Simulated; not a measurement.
MoS$_{2}$: computed properties

Method: DFT PBE+D3(BJ), scalar-relativistic, plane waves, PAW.

Plane waves to 420 eV, a k mesh through Γ of 15×15×15 on the computed 3-atom cell and Gaussian smearing (0.10 eV); no spin polarisation.

The structure is relaxed at this level of theory with its symmetry kept. This form isn't the usual stable structure of the compound.

```xyz
3
Lattice="1.5671 0.9048 5.9545 -1.5671 0.9048 5.9545 0.0000 -1.8095 5.9545" Properties=species:S:1:pos:R:3 pbc="T T T"
Mo    0.0000    0.0000    0.0000
S     0.0000    0.0000   13.5116
S     0.0000    0.0000    4.3520
```

Q: Density of states at the Fermi level?

A: 0.89 states/eV per cell.

Q: Löwdin character within 0.5 eV of the Fermi level?

A: Mo 4d 50 %, S 3p 46 %.

Q: Bader charges (e)?

A: Mo (1 in the cell) 1.26, S (2 in the cell) -0.63.

A ferromagnetic start lost its moments in a first run, so spin was left out; other magnetic orders weren't tried.

Cost: 9 of the runs behind this (inputs of 3 atoms) took 81 s to 2.2 min of wall time each (median 98 s), on one thread of Intel Xeon Platinum 8259CL (Skylake/Cascade Lake). The hosts were shared, and the program was a development build.
